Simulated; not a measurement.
Crystal: CrTe2.

```xyz
3
Lattice="3.8633 0.0000 0.0000 -1.9316 3.3457 0.0000 0.0000 0.0000 6.1996" Properties=species:S:1:pos:R:3 pbc="T T T"
Te    1.9316    1.1152    4.6365
Te    0.0000    2.2305    1.5631
Cr    0.0000    0.0000    3.0998
```

The cell is a database's computed one.

Base run:

```yaml
Program: an electronic-structure code
Functional: PBEsol
Potentials_or_basis: built-in PAW
Cutoff: "420 eV (not typed: the program's choice for these potentials)"
k_mesh: 8 × 8 × 5
Occupations: fermi-dirac, width 0.05 eV
Spin: collinear spin, ferromagnetic start
Starting_moments: "[0.0, 0.0, 3.0] μB"
Hubbard_terms: Cr d U = 2 eV
```

Its results: band gap on the k mesh none (metal or under the smearing width); pressure -1.7 GPa; net moment 2.63 μB per cell; site moments Te -0.22; Cr +3.09 μB; largest force 0.011 eV/Å.

**Question.** After a change of settings the same cell gave: band gap on the k mesh none (metal or under the smearing width); pressure 1.9 GPa; net moment 2.85 μB per cell; site moments Te -0.30; Cr +3.55 μB; largest force 0.469 eV/Å. Which change was it?
A. hubbard terms from Cr d U = 2 eV to Cr d U = 3 eV
B. hubbard terms from Cr d U = 2 eV to none; hubbard projectors from ortho-atomic (the default) to none
C. hubbard terms from Cr d U = 2 eV to Cr d U = 5 eV

**Answer.** C.

Caveats: the magnetic or orbital state may not be the lowest; spin-orbit coupling is left out, which moves the levels of the heavy elements; this functional lacks dispersion, which binds the layers, so the pressure and a relaxed spacing across them are unreliable; a cell with one magnetic atom can't hold antiferromagnetic order, which such compounds often take; the PAW data sets come from PBE, with cores solved anew for the run's functional, which leaves a small shift of forces and pressure; the U is typed as a test and isn't derived for this compound.

Wall times with 3 atoms in the input: PBEsol+U band structure (7 runs), 12 s to 2.2 min each; PBEsol band structure, 15 s. They ran on 2 threads of Arm Neoverse V2. Launch command: `dft run input.yaml --threads 2 --pin off --max-ram 5632MiB --backend cpu --events-out ev --progress --plain --runs-dir out`. Each time covers all that its run computed. The hosts were shared with other jobs. The program was a development build.
